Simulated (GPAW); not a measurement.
Runs of GPAW 26.7.0 on GaP. The structure is cubic, space group F-43m (No. 216). Conventional cell: a = 5.451 Å, b = 5.451 Å, c = 5.451 Å, α = 90.00°, β = 90.00°, γ = 90.00°. Ga (site symmetry -43m) is surrounded by 4 P at 2.36 Å. Around P (site symmetry -43m) lie 4 Ga at 2.36 Å. 

```tsv
task	level	potentials or basis	spin	cell	k mesh	smearing	optimizer	fmax	max steps	convergence	band path	gap on the mesh (eV)	pressure (GPa)
single point	PBE	GPAW PAW data sets (gpaw-data 1.2.1), pw	off	as given	8 × 8 × 8	gaussian 0.014 eV	-	-	-	-	-	1.67	4.5
single point	PBE	GPAW PAW data sets (gpaw-data 1.2.1), pw	off	as given	8 × 8 × 8	gaussian 0.027 eV	-	-	-	-	-	1.67	4.5
single point	PBE	GPAW PAW data sets (gpaw-data 1.2.1), pw	off	as given	8 × 8 × 8	gaussian 0.021 eV	-	-	-	-	-	1.67	4.5
relaxation of cell and atoms	LDA	the program's PAW data sets (release 1.2.1) made for this functional, pw	off	relaxed	8 × 8 × 8	fermi-dirac 0.05 eV	BFGS	0.05 eV/Å	40	density=1e-05 forces=0.0001	-	1.50	0.0
band structure	r2SCAN	GPAW PAW data sets (gpaw-data 1.2.1), pw	SOC, no magnetisation	as given	6 × 6 × 6	fermi-dirac 0.05 eV	-	-	-	-	GXWKGLUWLK,UX	1.91	(a)
```

Alike in all rows: cutoff (eV) 600.

Task: Fill in the values left out.

Result: (a) 1.5.

Caveats: the real-space grid changes only in steps as the cell moves (some runs); spin-orbit coupling was added after a scalar SCF, so levels and gaps hold it while energy, forces, pressure and moments don't (some runs); this program's spin-orbit splittings come out too wide for heavy elements (some runs); the PAW data sets were made with another functional, which shifts forces and pressure a little (some runs).

A k mesh can miss the band edges, and rows without SOC leave out spin-orbit coupling on Ga.

Wall time of the runs with 2 atoms in the input: PBE single point (3 runs), 9.9 to 10 s each; LDA cell relaxation, 26 s; r2SCAN band structure, 78 s. They ran on one thread of Arm Neoverse V1. The times give a sense of scale, and aren't a controlled comparison. The hosts were shared with other jobs.
